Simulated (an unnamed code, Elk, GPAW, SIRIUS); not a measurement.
**Fitting the PBEsol energy curve of AuAl**

Symmetry: Pm-3m, No. 221, cubic system. Conventional cell: a = 3.224 Å, b = 3.224 Å, c = 3.224 Å, α = 90.00°, β = 90.00°, γ = 90.00°. Au (site symmetry m-3m) is surrounded by 8 Al at 2.79 Å. Al (site symmetry m-3m) has 8 Au at 2.79 Å as nearest neighbours.

The cell comes from a database or a generator and needn't be the stable form of this composition.

The cell was scaled at fixed shape and fractions and run with Elk, all-electron APW+lo, large basis; PBEsol, k mesh 8 × 8 × 8 on the cell of 2 atoms, fermi-dirac occupations of 0.05 eV, no spin polarisation, no spin-orbit coupling. Energies are those that the program minimises, any entropy of the smearing included. For a metal such a mesh isn't converged to the digits shown.

| V (Å³/atom) | energy over the lowest row (meV/atom) |
| --- | --- |
| 15.7492 | 1.88 |
| 16.0843 | 0.00 |
| 16.4194 | ? |
| 16.7545 | 11.84 |
| 17.0896 | 24.59 |
| 17.4247 | 40.48 |
| 17.7598 | 59.67 |

Q: Fit the third-order Birch-Murnaghan form, give V0, B0 and B′, and predict the energy left open.

A: With y = (V0/V)^(2/3), E = E0 + (9 V0 B0/16) [(y - 1)³ B′ + (y - 1)² (6 - 4y)]. Least squares through the rows shown give V0 = 16.0265 Å³/atom, E0 = -0.13 meV, B0 = 129.6 GPa (1 eV/Å³ = 160.218 GPa) and B′ = 5.93, with a largest miss of 0.13 meV, so B0 and B′ are loose. At V = 16.4194 the form with these constants gives 3.55 meV; the run gave 3.58 meV an atom. Other set-ups at this level, from all their volumes (Å³/atom, GPa): GPAW, PAW data sets generated for this functional: V0 16.108, B0 129.2; the unnamed code, all-electron LAPW, scalar-relativistic: V0 16.016, B0 131.3; SIRIUS, PseudoDojo 0.4.1 PBEsol standard (scalar relativistic): V0 15.986, B0 132.7.

Wall time of the runs with 2 atoms in the input: PBEsol equation of state in the unnamed code, 80 s on one thread. They ran on Arm Neoverse V1 or Arm Neoverse V2. The hosts were shared with other jobs. The unnamed code was a development build.
